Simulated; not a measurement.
Runs of the program on BPO4. The structure is tetragonal, space group I-4 (No. 82). The conventional cell has a = 4.332 Å, b = 4.332 Å, c = 6.640 Å, α = 90.00°, β = 90.00°, γ = 90.00°. P (site symmetry -4) has 4 O at 1.54 Å as nearest neighbours. Around O (site symmetry 1) lie 1 B at 1.44 Å and 1 P at 1.54 Å. B (site symmetry -4) is surrounded by 4 O at 1.44 Å.

```tsv
task	level	cell	k mesh	cutoff (eV)	smearing	points for each segment of the path	gap on the mesh (eV)	pressure (GPa)	relaxed volume (Å³/atom)	largest force (eV/Å)
relaxation of cell and atoms	LDA	relaxed	9 × 9 × 9	420	fermi-dirac 0.05 eV	-	7.45	0.0	10.26	-
Born charges and dielectric tensor	PBE	as given	8 × 8 × 8	420	fixed	-	7.49	-	-	-
relaxation of cell and atoms	r2SCAN	relaxed	9 × 9 × 9	500	fermi-dirac 0.05 eV	-	8.27	0.0	10.51	0.01
band structure	r2SCAN	as given	9 × 9 × 9	500	fermi-dirac 0.05 eV	14	(b)	1.9	-	(c)
relaxation of cell and atoms	PBEsol	relaxed	9 × 9 × 9	420	fermi-dirac 0.05 eV	-	7.34	0.0	(a)	-
```

Alike in all rows: potentials or basis built-in PAW; no spin polarisation.

Q: Fill in the values left out.

A: (a) 10.64; (b) 8.21; (c) 1.59.

Caveats: the PAW data sets come from PBE, with cores solved anew for the run's functional, which leaves a small shift of forces and pressure (some runs); odd divisions of the mesh miss points on the zone boundary, where band edges often lie, so the gap on the mesh can be too wide (some runs); the plane-wave basis is chosen anew once the cell has moved, so the energies of steps on either side of that aren't comparable (some runs); forces of over 1 eV/Å show positions far from the minimum, so gaps and moduli don't describe the material at rest (some runs).

A k mesh can miss the band edges.

Time and hardware: 5 timed runs behind this (inputs of 6 atoms) took 78 s to 4 min of wall time each (median 2.7 min), on 2 threads of Intel Xeon at 2.5 GHz (Skylake/Cascade Lake). Among them: r2SCAN band structure, 78 s; PBEsol cell relaxation, 2.6 min; LDA cell relaxation, 2.7 min; r2SCAN cell relaxation, 4 min. Launch command: `dft run input.yaml --threads 2 --pin off --max-ram 5632MiB --backend cpu --events-out ev --progress --plain --runs-dir out`. This isn't a like-for-like benchmark. The hosts were shared with other jobs. The program was a development build.
